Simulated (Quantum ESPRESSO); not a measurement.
# AgI (F-43m) in Quantum ESPRESSO: equation of state, part 2 of 2

Quantum ESPRESSO 7.5. The steps go on from the part before.

**6. Single point, PBE, 34.58 Å³/atom**

The input, pw.in:

```
&CONTROL
  calculation = 'scf'
  prefix = 'pwscf'
  outdir = './tmp'
  pseudo_dir = './pseudo'
  tprnfor = .true.
  tstress = .true.
  disk_io = 'nowf'
/
&SYSTEM
  ibrav = 0
  nat = 2
  ntyp = 2
  ecutwfc = 60
  ecutrho = 440
  nbnd = 20
  occupations = 'smearing'
  smearing = 'fd'
  degauss = 0.00367493
/
&ELECTRONS
  conv_thr = 4d-10
  electron_maxstep = 120
  mixing_beta = 0.5
/
ATOMIC_SPECIES
I    126.9045 I.pbe-n-kjpaw_psl.0.2.UPF
Ag   107.8682 Ag_ONCV_PBE-1.0.oncvpsp.upf
CELL_PARAMETERS angstrom
   0.0000000000    3.2579343995    3.2579343995
   3.2579343995    0.0000000000    3.2579343995
   3.2579343995    3.2579343995    0.0000000000
ATOMIC_POSITIONS crystal
I      0.7500000000    0.7500000000    0.7500000000
Ag     0.0000000000    0.0000000000    0.0000000000
K_POINTS automatic
7 7 7 0 0 0
```

Potentials or basis: SSSP 1.3 efficiency PBE.

Command:

```console
$ OMP_NUM_THREADS=1 pw.x -in pw.in > pw.out
```

pw.out:

```text
This program is part of the open-source Quantum ESPRESSO suite
     for quantum simulation of materials; please cite
         "P. Giannozzi et al., J. Phys.:Condens. Matter 21 395502 (2009);
         "P. Giannozzi et al., J. Phys.:Condens. Matter 29 465901 (2017);
         "P. Giannozzi et al., J. Chem. Phys. 152 154105 (2020);
     in publications or presentations arising from this work. More details at

     Message from routine setup:
     using ibrav=0 with symmetry is DISCOURAGED, use correct ibrav instead

     G-vector sticks info
     --------------------
     sticks:   dense  smooth     PW     G-vecs:    dense   smooth      PW
     Sum        2299    1261    367                72497    29363    4645

     Using Slab Decomposition

     bravais-lattice index     =            0
     lattice parameter (alat)  =       8.7068  a.u.
     unit-cell volume          =     466.7170 (a.u.)^3
     number of atoms/cell      =            2
     number of atomic types    =            2
     number of electrons       =        26.00
     number of Kohn-Sham states=           20
     kinetic-energy cutoff     =      60.0000  Ry
     charge density cutoff     =     440.0000  Ry
     scf convergence threshold =      4.0E-10
     mixing beta               =       0.5000
     number of iterations used =            8  plain     mixing
     Exchange-correlation= PBE
                           (   1   4   3   4   0   0   0)

     celldm(1)=   8.706753  celldm(2)=   0.000000  celldm(3)=   0.000000
[... 91 lines left out ...]

     total energy              =    -666.23442008 Ry
     estimated scf accuracy    <       0.14895062 Ry
[... 50 lines left out ...]
     iteration #  9     ecut=    60.00 Ry     beta= 0.50
     Davidson diagonalization with overlap
     ethr =  1.54E-11,  avg # of iterations =  2.0

     End of self-consistent calculation

          k = 0.0000 0.0000 0.0000 (  3695 PWs)   bands (ev):

   -85.0743 -48.5527 -48.5527 -48.5527  -7.1530   1.4235   1.4235   1.4235
     2.5362   2.5362   5.5821   5.5821   5.5821   6.9624  11.3456  11.3456
    11.3456  14.7917  15.6560  15.6560

          k = 0.1010 0.1010-0.1010 (  3668 PWs)   bands (ev):
[... 85 lines left out ...]
   -85.0743 -48.5530 -48.5528 -48.5528  -6.7795   1.2427   1.8813   1.9312
     2.6118   2.7161   2.8487   3.7139   3.9699   9.3946   9.8545  13.6601
    14.4580  14.8008  16.6488  17.7599

          k = 0.4041 0.2020 0.0000 (  3655 PWs)   bands (ev):

   -85.0743 -48.5529 -48.5528 -48.5527  -6.9002   1.3513   1.6259   1.6726
     2.5041   2.5877   3.4909   4.2092   4.7670   9.3942  10.4823  11.7491
    13.0524  14.1542  16.6147  17.6176

          k =-0.2020-0.4041 0.6061 (  3655 PWs)   bands (ev):
[... 13 lines left out ...]
   -85.0743 -48.5529 -48.5528 -48.5528  -6.7856   1.4749   1.7280   1.9220
     2.4759   2.6713   2.8701   3.5631   4.1190  10.0318  10.8121  12.2139
    13.0847  14.9598  16.3886  18.0944

     the Fermi energy is     6.3081 ev

!    total energy              =    -666.28013135 Ry
     estimated scf accuracy    <          4.2E-11 Ry
     smearing contrib. (-TS)   =      -0.00000000 Ry
     internal energy E=F+TS    =    -666.28013135 Ry

     The total energy is F=E-TS. E is the sum of the following terms:
     one-electron contribution =    -225.28327192 Ry
     hartree contribution      =     118.39842676 Ry
     xc contribution           =     -68.88394071 Ry
     ewald contribution        =    -169.98888546 Ry
     one-center paw contrib.   =    -320.52246001 Ry

     convergence has been achieved in   9 iterations

     Forces acting on atoms (cartesian axes, Ry/au):

     atom    1 type  1   force =     0.00000000   -0.00000000   -0.00000000
     atom    2 type  2   force =    -0.00000000    0.00000000    0.00000000

     Total force =     0.000000     Total SCF correction =     0.000000

     Computing stress (Cartesian axis) and pressure

          total   stress  (Ry/bohr**3)                   (kbar)     P=       17.21
   0.00011702  -0.00000000   0.00000000           17.21       -0.00        0.00
  -0.00000000   0.00011702  -0.00000000           -0.00       17.21       -0.00
  -0.00000000  -0.00000000   0.00011702           -0.00       -0.00       17.21

=------------------------------------------------------------------------------=
   JOB DONE.
=------------------------------------------------------------------------------=
```

It took 30 s on 1 thread of Arm Neoverse V1, shared host; peak memory 0.16 GiB.

Results:

| Property | Result |
| --- | --- |
| Free energy | -9065.2030 eV |
| Pressure | 1.7 GPa |
| Band gap on the k mesh | 1.38 eV, direct |

Caveat: spin-orbit coupling is left out, which moves the levels of the heavy elements.

**7. Single point, PBE, 35.26 Å³/atom**

pw.in: that of step 6 with these lines changed.

```diff
@@ -29,5 +29,5 @@
 CELL_PARAMETERS angstrom
-   0.0000000000    3.2579343995    3.2579343995
-   3.2579343995    0.0000000000    3.2579343995
-   3.2579343995    3.2579343995    0.0000000000
+   0.0000000000    3.2790904105    3.2790904105
+   3.2790904105    0.0000000000    3.2790904105
+   3.2790904105    3.2790904105    0.0000000000
 ATOMIC_POSITIONS crystal
```

Command:

```console
$ OMP_NUM_THREADS=1 pw.x -in pw.in > pw.out
```

Run time: 30 s. Hardware: 1 thread of Arm Neoverse V1, shared host; peak memory 0.16 GiB.

The run converged. Its results:

```
Free energy            : -9065.2148 eV
Pressure               : 1.1 GPa
Band gap on the k mesh : 1.38 eV, direct
```

Caveat: spin-orbit coupling is left out, which moves the levels of the heavy elements.

**8. Single point, PBE, 35.94 Å³/atom**

pw.in: that of step 7 with these lines changed.

```diff
@@ -29,5 +29,5 @@
 CELL_PARAMETERS angstrom
-   0.0000000000    3.2790904105    3.2790904105
-   3.2790904105    0.0000000000    3.2790904105
-   3.2790904105    3.2790904105    0.0000000000
+   0.0000000000    3.2999768998    3.2999768998
+   3.2999768998    0.0000000000    3.2999768998
+   3.2999768998    3.2999768998    0.0000000000
 ATOMIC_POSITIONS crystal
```

Command:

```console
$ OMP_NUM_THREADS=1 pw.x -in pw.in > pw.out
```

Run time: 31 s. Hardware: 1 thread of Arm Neoverse V1, shared host; peak memory 0.16 GiB.

Results (log left out):

```yaml
Free_energy: -9065.2215 eV
Pressure: 0.5 GPa
Band_gap_on_the_k_mesh: 1.38 eV, direct
```

Caveat: spin-orbit coupling is left out, which moves the levels of the heavy elements.

**9. Equation of state, PBE**

Potentials or basis: SSSP 1.3 efficiency PBE.

This step only gathers the single runs of the series.

Results:

```
Equilibrium volume : 36.60 Å³/atom (rough: see the caveat)
Bulk modulus       : 26 GPa (rough)
```

Energy against volume, from the lowest point:
```csv
volume (Å³/atom),energy (meV/atom)
31.868,65.87
32.546,45.93
33.224,30.15
33.902,18.05
34.580,9.24
35.258,3.33
35.936,0.00
```

Caveat: the minimum lies near or beyond the end of the volumes run.
